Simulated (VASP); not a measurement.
Crystal: CdTe.

```xyz
4
Lattice="4.6333 0.0000 0.0000 -2.3166 4.0125 0.0000 0.0000 0.0000 7.6024" Properties=species:S:1:pos:R:3 pbc="T T T"
Te    2.3166    1.3375    6.6494
Te    0.0000    2.6750    2.8481
Cd    2.3166    1.3375    3.8040
Cd    0.0000    2.6750    0.0028
```

Measurements of this composition are mostly on another form, of space group No. 216.

| Property | Result |
| --- | --- |
| Program | VASP 6.6.1 |
| Task | single point |
| Functional | PBE |
| Potentials or basis | VASP PAW PBE potentials, release 64 (Te, Cd) |
| Cutoff | 520 eV |
| k mesh | 7 × 7 × 4 |
| Occupations | fermi-dirac, width 0.05 eV |
| Spin | no spin polarisation |

On this cell: pressure 1.1 GPa; largest force under 0.003 eV/Å; band gap on the k mesh 0.69 eV, direct.

The same run follows on a disturbed copy (atoms moved at random, drawn with an rms of 0.05 Å):

```
CELL_PARAMETERS angstrom
4.63327 0.00000 0.00000
-2.31663 4.01253 0.00000
0.00000 0.00000 7.60243
ATOMIC_POSITIONS crystal
Te 0.66062 0.33362 0.87128
Te 0.33317 0.66559 0.37525
Cd 0.67246 0.32369 0.50309
Cd 0.33344 0.67466 0.99884
```

**Question.** What does the disturbed cell give?

**Answer.** The energy moves by +3.4 meV/atom; pressure 1.1 GPa; largest force 0.276 eV/Å; band gap on the k mesh 0.66 eV, direct.

Forces on the atoms (eV/Å):
```
Te   0.053  0.126  0.215
Te   0.163 -0.127 -0.097
Cd  -0.165  0.122 -0.185
Cd  -0.050 -0.120  0.067
```

Stress tensor (GPa, compression positive):
```
 0.71  0.12 -0.21
 0.12  1.33  0.01
-0.21  0.01  1.34
```

Caveats: spin-orbit coupling is left out, which moves the levels of the heavy elements.

Run times: of two timed runs behind this (PBE single point; inputs of 4 atoms), the shorter took 67 s of wall time and the longer 4.4 min, on one MPI rank of Intel Xeon Platinum 8488C (Sapphire Rapids). Launch command: `mpirun -np 1 vasp_std > vasp.out`. The hosts were shared, so the times are rough.
